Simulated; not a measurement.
Cs2PtI6: reading a single point

```
I Cs Pt
1.0
     0.00000    5.71230    5.71230
     5.71230    0.00000    5.71230
     5.71230    5.71230    0.00000
I Cs Pt
6 2 1
Direct
  0.76470 0.23530 0.23530
  0.23530 0.76470 0.23530
  0.23530 0.76470 0.76470
  0.76470 0.23530 0.76470
  0.23530 0.23530 0.76470
  0.76470 0.76470 0.23530
  0.25000 0.25000 0.25000
  0.75000 0.75000 0.75000
  0.00000 0.00000 0.00000
```

Level: PBE, no spin polarisation; 420 eV; 5×5×5 Γ-centred mesh; fermi-dirac occupations (width 0.1 eV); the program, fixed geometry.

**Question.** Which element gives electrons and which takes them?

**Answer.** Bader charges in e: Cs +0.81, Pt +0.08, I -0.28. In the mean Cs gives up most and I takes most.

**Question.** Is the cell too large or too small?

**Answer.** The pressure is 1.3 GPa (compression positive), so with the atoms held at these fractions the cell would first expand.

**Question.** What do density and ELF say about some of the short contacts?

**Answer.** I–Pt at 2.69 Å: least valence density 0.49 e/Å³ and ELF 0.44 there. Cs–I at 4.04 Å: least valence density 0.04 e/Å³ and ELF 0.04 there, a closed-shell (ionic or weak) contact. These are pseudo-fields; inside the PAW spheres they differ from the all-electron ones.

**Question.** Which orbitals make up the band edges?

**Answer.** Within 0.7 eV of the edges, the states project mainly on I p (95 %) below the gap and on I p (65 %) and Pt d (29 %) above it.

**Question.** Where is the largest force?

**Answer.** The largest is on I6 (and as large on other atoms): 0.20 eV/Å, components (0.00, 0.00, -0.20). It makes 180° with the line to a nearest neighbour, Pt9 at 2.69 Å, pointing away from it.

**Question.** Is it stable against the elements?

**Answer.** -0.82 eV an atom against the elements' usual phases (free molecules for gases, crystals otherwise, with no correction for O₂ or N₂), so it is bound against them; other compounds may still compete. Relaxing would lower it.

**Question.** Metal or insulator? Give the gap.

**Answer.** The gap is 0.50 eV, indirect (the least direct gap found is 0.54 eV). A semilocal functional usually gives too small a gap.

Origin: a database entry at a rescaled volume. Caveats: no spin-orbit coupling, which can shift this gap by tenths of an eV.

Cost: the run behind this (9 atoms in its input) took 2.1 min of wall time on one thread (processor not recorded). The program was a development build.
